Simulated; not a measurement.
**Tl2S under changes of volume**

One of the cells (28.710 Å³/atom); the others are scaled copies at fixed shape and fractional positions:

```
Tl S
1.0
     4.05000    0.00000    0.00000
    -2.02500    3.50740    0.00000
     0.00000    0.00000    6.06333
Tl S
2 1
Direct
  0.66667 0.33333 0.27420
  0.33333 0.66667 0.72580
  0.00000 0.00000 0.00000
```

The cell comes from a database or a generator and needn't be the stable form of this composition.

```yaml
Program: an electronic-structure code
Functional: PBE
Potentials_or_basis: built-in PAW
Cutoff: "420 eV (not typed: the program's choice for these potentials)"
k_mesh: 8 × 8 × 5
Occupations: fermi-dirac, width 0.05 eV
Spin: no spin polarisation
```

| volume (Å³/atom) | energy over the lowest point (meV/atom) | pressure (GPa) | largest force (eV/Å) |
| --- | --- | --- | --- |
| 26.987 | 80.53 | 6.6 | 0.484 |
| 27.561 | 59.00 | 5.5 | 0.371 |
| 28.136 | 41.23 | 4.5 | 0.262 |
| 28.710 | ? | ? | ? |
| 29.284 | 15.12 | 2.8 | 0.061 |
| 29.858 | 6.28 | 2.1 | 0.026 |
| 30.432 | 0.00 | 1.4 | 0.106 |

**Question.** What does the run at 28.710 Å³/atom give?

**Answer.** Energy over the lowest point 26.71 meV/atom; pressure 3.6 GPa; largest force 0.157 eV/Å.

Worked out: A Birch-Murnaghan fit of order 3 (a polynomial in V^(-2/3)) to the other rows has no minimum within the range. It gives 26.65 meV/atom at 28.710 Å³/atom, against the run's 26.71, and -dE/dV = 3.6 GPa, against 3.6.

Energies are extrapolated to zero smearing.

Time and hardware: 7 timed runs behind this (PBE single point; inputs of 3 atoms) took 3.1 to 5 s of wall time each (median 3.4 s), on 2 threads of Arm Neoverse N1. Launch command: `dft run input.yaml --threads 2 --pin off --max-ram 5120MiB --backend cpu --events-out ev --progress --plain --runs-dir out`. The hosts were shared, and the program was a development build.
